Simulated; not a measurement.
The cell is COD entry 1539836, as deposited and not checked against the literature; nothing was relaxed. The listed cell was then made from it by scaling, straining or moving an atom.

An input for MgRh: DFT, PBE, all-electron LAPW, scalar-relativistic.

```yaml
crystal:
  lattice:
    - [3.1399836243, 0.0, 0.0]
    - [0.0, 3.1399836243, 0.0]
    - [0.0, 0.0, 3.1399836243]
  atoms:
    - { symbol: Mg, position: [0.0, 0.0, 0.0] }
    - { symbol: Rh, position: [0.5, 0.5, 0.5] }
kpoints:
  mp_grid: { grid: [13, 13, 13] }
scf:
  occupations: { method: fermi_dirac, width: 0.05 }
hamiltonian:
  xc: pbe
  pseudopotentials: { kind: all_electron, lapw: { basis_error: 0.00025 } }
output:
  forces: true
  stress: true
  eigenvalues: true
```

The results part of the log:

```
SCF 1 converged in 7 iterations: F = -135639.558383 eV  dr2 = 6.71e-10
SCF converged after 7 iterations
Free energy (F): -135639.558383 eV
Harris-Foulkes:  -135639.558383 eV  (|F-HF|=5.24e-10)
Internal energy: -135639.547785 eV  (E = F + TS)
E sigma→0 (E₀):  -135639.553084 eV
Entropy (-TS):   -0.010598 eV (-5.299 meV/atom)
Fermi energy:    14.015132 eV
--- Per-component energies (eV) ---
  E_band       = -3273.889151
  E_kinetic    = 141077.602369
  E_xc         = -4230.229028
  E_electrostatic = -272486.921127  (all electrons and nuclei)
  E_smearing   = -0.010598  (= −TS)
  E_closure    = 0.000000  (closes the sum)
  E_atoms      = -135629.916016  (free atoms, spherical and without spin; not in F)
  Σ components = -135639.558383   (vs F -135639.558383, Δ=0.00e0)
  Basis errors (estimates in eV, not in F): energy 6.5e-5 per atom: plane waves 5.5e-5 (2.8e-5 summed), levels above the bands 1.6e-79, relativity 4.0e-9, radial functions 9.9e-6, core shells 1.5e-8; eigenvalues (radial functions only) 5.7e-7; not estimated: angular momenta, meshes, grids; target (lapw.basis_error) 2.5e-4; muffin-tin radii Mg 1.240 Å, Rh 1.480 Å
--- Forces (eV/Å), atoms counted from 1 ---
  atom   1  Mg    -0.00000000     0.00000000    -0.00000000
  atom   2  Rh     0.00000000     0.00000000     0.00000000
  max |Σ_I F_I| component: 6.49e-31 eV/Å
--- Stress (GPa, compression-positive) ---
       -1.895704      -0.000000       0.000000
       -0.000000      -1.895704       0.000000
        0.000000       0.000000      -1.895704
  P = ⅓ Tr σ = -1.8957 GPa (-18.957 kbar)
--- Band table (eV; the first three rows and the last of 84) ---
  k-point 0: bands = ["-281.3225", "-281.3225", "-281.2788", "-281.2788", "-281.2788", "-63.2027", "-60.0899", "-31.0926", "-31.0926", "-31.0926", "-26.8394", "-26.8394", "-26.8394", "7.2237", "11.3014", "11.3014", "13.8250", "13.8250", "13.8250", "22.1220", "22.1220", "22.1220", "25.2186"]
  k-point 1: bands = ["-281.3225", "-281.3225", "-281.2788", "-281.2788", "-281.2788", "-63.2024", "-60.0899", "-31.0970", "-31.0921", "-31.0921", "-26.8408", "-26.8394", "-26.8394", "7.3254", "11.3261", "11.3466", "13.7585", "13.7585", "13.8324", "21.3577", "22.2721", "22.2721", "25.0944"]
  k-point 2: bands = ["-281.3225", "-281.3225", "-281.2788", "-281.2788", "-281.2788", "-63.2016", "-60.0898", "-31.1092", "-31.0908", "-31.0908", "-26.8448", "-26.8396", "-26.8396", "7.6244", "11.3959", "11.4689", "13.5824", "13.5824", "13.8528", "19.9340", "22.6956", "22.6956", "24.7565"]
  k-point 83: bands = ["-281.3225", "-281.3225", "-281.2788", "-281.2788", "-281.2788", "-63.1885", "-60.0865", "-31.1532", "-31.1530", "-31.1530", "-26.8600", "-26.8600", "-26.8598", "11.0620", "11.1111", "11.1111", "14.6141", "14.6141", "18.0156", "18.6190", "18.6190", "21.2118", "22.9167"]
```

Cost: the run behind this (2 atoms in its input) took 20 s (wall time) on one thread (processor not recorded). The program was a development build.
